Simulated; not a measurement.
**VAu4 (I4/m): equation of state**

An exercise on one series of results from a longer session: the logs are not shown, and one member is left open.

Program: an electronic-structure code. Level of theory: DFT PBE, scalar-relativistic, plane waves, PAW. These are calculated values, not measurements.

2 further runs of the same task are left out: 2 that didn't finish. Runs told in other sessions of the task aren't counted.

### The starting structure

The structure is tetragonal, space group I4/m (No. 87). Conventional cell: a = 6.527 Å, b = 6.527 Å, c = 4.050 Å, α = 90.00°, β = 90.00°, γ = 90.00°. Around Au (site symmetry m) lie 9 Au at 2.84 to 3.00 Å and 3 V at 2.88 to 2.91 Å. V (site symmetry 4/m) is surrounded by 12 Au at 2.88 to 2.91 Å.

Structure file:

```cif
data_structure
_symmetry_space_group_name_H-M 'P 1'
_symmetry_Int_Tables_number 1
_cell_length_a 6.5265
_cell_length_b 6.5265
_cell_length_c 10.0795
_cell_angle_alpha 49.646
_cell_angle_beta 49.646
_cell_angle_gamma 90.000
_cell_volume 172.53
loop_
_atom_site_label
_atom_site_type_symbol
_atom_site_fract_x
_atom_site_fract_y
_atom_site_fract_z
_atom_site_occupancy
Au1 Au 0.39545 0.20480 0.00000 1
Au2 Au 0.60455 0.79520 0.50000 1
Au3 Au 0.79520 0.39545 0.50000 1
Au4 Au 0.20480 0.60455 0.00000 1
V1 V 0.00000 0.00000 0.00000 1
Au5 Au 0.39545 0.20480 0.50000 1
Au6 Au 0.60455 0.79520 0.00000 1
Au7 Au 0.79520 0.39545 0.00000 1
Au8 Au 0.20480 0.60455 0.50000 1
V2 V 0.00000 0.00000 0.50000 1
```

An earlier run at PBE left this cell at 17.253 Å³/atom and 0.04 GPa (8×8×4 mesh). The large moments point both ways and cancel.

Volume factors to run: 0.980, 1.020, 0.960, 1.040, 1.070, 1.100, 0.945.

The first run:

input.yaml

```yaml
crystal:
  lattice:
    - [0.0, 6.4827237115, 0.0]
    - [6.4827237115, 0.0, 0.0]
    - [6.4827237115, 6.4827237115, -4.0232418034]
  atoms:
    - { symbol: Au, position: [0.3954451422, 0.2048006565, 0.0] }
    - { symbol: Au, position: [0.6045548243, 0.7951992449, 0.5] }
    - { symbol: Au, position: [0.7951992449, 0.3954451757, 0.5] }
    - { symbol: Au, position: [0.2048006565, 0.6045548578, 0.0] }
    - { symbol: V, position: [1.0, 0.0, 0.0], spin: 2.43 }
    - { symbol: Au, position: [0.3954451757, 0.2048007551, 0.5] }
    - { symbol: Au, position: [0.6045548578, 0.7951993435, 0.0] }
    - { symbol: Au, position: [0.7951993435, 0.3954451422, 0.0] }
    - { symbol: Au, position: [0.2048007551, 0.6045548243, 0.5] }
    - { symbol: V, position: [1.0, 0.0, 0.5], spin: -2.43 }
basis:
  ecutwfc: 420
  ecutrho_ratio: 4
kpoints:
  mp_grid: { grid: [8, 8, 4] }
hamiltonian:
  xc: pbe
scf:
  occupations: { method: gaussian, width: 0.05 }
output:
  forces: true
  stress: true
  eigenvalues: true
  populations: true
magnetization:
  spin_polarized: true
relax:
  f_tol: 0.01
  max_steps: 40
  cell: { stress_tol: 0.1, fix: [volume] }
```

The run is started by

```sh
$ dft run input.yaml --threads 4 --pin off --max-ram 7168MiB --backend cpu --events-out ev --progress --plain --runs-dir out
```

Among the steps run: Volume × 0.980; At 1.020 of the relaxed volume; At 0.960 of the relaxed volume; At 1.040 of the relaxed volume; Scaling the volume by 1.070; At 1.100 of the relaxed volume; Scaling the volume by 0.945.

One of the session's tables, all rows but one given; the rest of the session is left out.

It belongs to the step «Energy and pressure against volume». 

```
volume (Å³/atom)  energy (meV/atom)  pressure (GPa)  moment of atom 5 (μB)
          16.304              26.10            9.33                   2.08
          16.563              13.39            6.45                   2.12
          16.908               3.25            3.03                   2.16
          17.253               0.00            0.04                   2.21
          17.598               2.77           -2.57                   2.25
          17.943                  ?               ?                      ?
          18.461              31.27           -7.72                   2.35
          18.978              60.10          -10.01                   2.40
```

Q: Estimate the row for volume (Å³/atom) = 17.943 from the others.

Worked estimate for «energy (meV/atom)». A straight line through the neighbours (17.598, 2.77) and (18.461, 31.27) gives 2.77 + (31.27 − 2.77) × (17.943 − 17.598) / (18.461 − 17.598) = 14.16; a parabola fitted to 4 rows on both sides gives 11.10.

The run gave: energy (meV/atom): 10.81; pressure (GPa): -4.85; moment of atom 5 (μB): 2.29. In «energy (meV/atom)» the line misses by +3.35 and the parabola by +0.29.

Limits of these values: Warnings in the runs' records: anti translation declined, stability check not made.

Timing: 8 of the runs behind this (inputs of 10 atoms) needed 2 to 3 min of wall time each (median 2.5 min), on 4 threads of Arm Neoverse V2. The hosts were shared with other jobs. The program was a development build.
